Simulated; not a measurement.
**Random displacements in InP3**

All numbers below come from DFT PBEsol, scalar-relativistic, plane waves, PAW. Settings: plane waves to 420 eV, k-mesh 6×6×6 (Γ-centred), Gaussian smearing 0.15 eV. No spin polarisation. Energies are free energies at this smearing, counted from the undisturbed cell; pressure is positive in compression.

Zero of the scan (relaxed at this level; it needn't be the usual structure):

```
CELL_PARAMETERS angstrom
3.71499 2.14485 3.27938
-3.71499 2.14485 3.27938
0.00000 -4.28970 3.27938
ATOMIC_POSITIONS crystal
In 0.27328 0.27328 0.27328
In 0.72672 0.72672 0.72672
P 0.79471 0.24119 0.79471
P 0.79471 0.79471 0.24119
P 0.24119 0.79471 0.79471
P 0.20529 0.75881 0.20529
P 0.75881 0.20529 0.20529
P 0.20529 0.20529 0.75881
```

The atoms are displaced (Å, in the unstrained cell):

| atom | ux | uy | uz |
| --- | --- | --- | --- |
| In1 | -0.161 | 0.114 | -0.053 |
| In2 | 0.067 | 0.087 | 0.011 |
| P3 | -0.027 | -0.112 | -0.112 |
| P4 | 0.069 | -0.042 | 0.071 |
| P5 | -0.043 | 0.042 | -0.014 |
| P6 | 0.085 | 0.071 | 0.047 |
| P7 | 0.041 | -0.070 | 0.088 |
| P8 | -0.032 | -0.089 | -0.037 |

Strain (Voigt, engineering shear): (-0.0200, 0.0038, -0.0182, -0.0599, 0.0130, 0.0377).

(1) What are the energy change, the stress and the forces?

Answers

(1) ΔE = 111.8 meV/atom; stress (xx, yy, zz, yz, xz, xy; compression positive) (8.60, 1.81, 3.78, 6.10, -5.83, -5.61) GPa.
```
atom Fx (eV/Å) Fy Fz
 In1       1.86  -1.17  -0.15
 In2      -0.14  -0.52  -0.34
  P3      -0.13  -0.40   1.15
  P4       0.58  -0.01  -0.74
  P5       1.93  -1.22  -0.48
  P6      -1.42   0.90   0.57
  P7      -1.10   0.71  -0.72
  P8      -1.60   1.72   0.70
```

Cost: 1 run of about 0.28 core-minutes, on AMD EPYC 9R45 (Zen 5) (shared hosts).